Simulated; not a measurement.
## Nb2CN: what symmetry allows forces and stress to be

```xyz
4
Lattice="1.6236 0.9374 5.4605 -1.6236 0.9374 5.4605 0.0000 -1.8747 5.4605" Properties=species:S:1:pos:R:3 pbc="T T T"
Nb    0.0000    0.0000   12.0489
Nb    0.0000    0.0000    4.0413
C     0.0000    0.0000    0.2302
N     0.0000    0.0000    8.2517
```

Method: DFT PBE, scalar-relativistic, plane waves, PAW.

Plane waves to 420 eV, a k mesh through Γ of 15×15×15 on the computed 4-atom cell and Gaussian smearing (0.10 eV); no spin polarisation.

This distorted cell has space group R3m, with 6 operations.

Without a calculation: in which directions can each atom feel a force?

A force must be left unchanged by every operation that keeps its atom in place, so it lies in the space that those operations leave fixed. Atoms that the group maps onto each other feel forces of one size.
```json
{"atom": "Nb1", "site symmetry": "3m", "operations at the site": "6", "equivalent to atom": "1", "allowed force (Cartesian)": "along (0.00, 0.00, 1.00)"}
{"atom": "Nb2", "site symmetry": "3m", "operations at the site": "6", "equivalent to atom": "2", "allowed force (Cartesian)": "along (0.00, 0.00, 1.00)"}
{"atom": "C3", "site symmetry": "3m", "operations at the site": "6", "equivalent to atom": "3", "allowed force (Cartesian)": "along (0.00, 0.00, 1.00)"}
{"atom": "N4", "site symmetry": "3m", "operations at the site": "6", "equivalent to atom": "4", "allowed force (Cartesian)": "along (0.00, 0.00, 1.00)"}
```

That leaves 4 independent force components of 12, tied by 1 condition that the forces sum to zero, so 3 remain. A relaxation in this cell that keeps the symmetry moves the atoms in these directions alone.

And the stress tensor?

It must be invariant under the point group, which leaves 2 independent components: yz, xz, xy vanish; xx = yy.

Do the computed values obey this?

Yes. Forces (eV/Å):
```
Nb1  0.000  0.000  1.633
Nb2  0.000  0.000  1.605
C3   0.000  0.000 -3.039
N4   0.000  0.000 -0.199
```

Stress (GPa, compression positive, xx yy zz yz xz xy): -16.01 -16.01 -22.71 0.00 0.00 0.00. The program imposes the same operations on density, forces and stress, so this confirms the analysis and is no independent test of the calculation.

Spin polarisation was left out, and a magnetic state may lie lower.

The PBE single point behind this (4 atoms in its input) took 14 s of wall time on one thread (processor not recorded). The command was `dft run input.yaml --threads 1 --pin off --max-ram 1331MiB --backend cpu --events-out ev --progress --plain --runs-dir out`. The program was a development build.
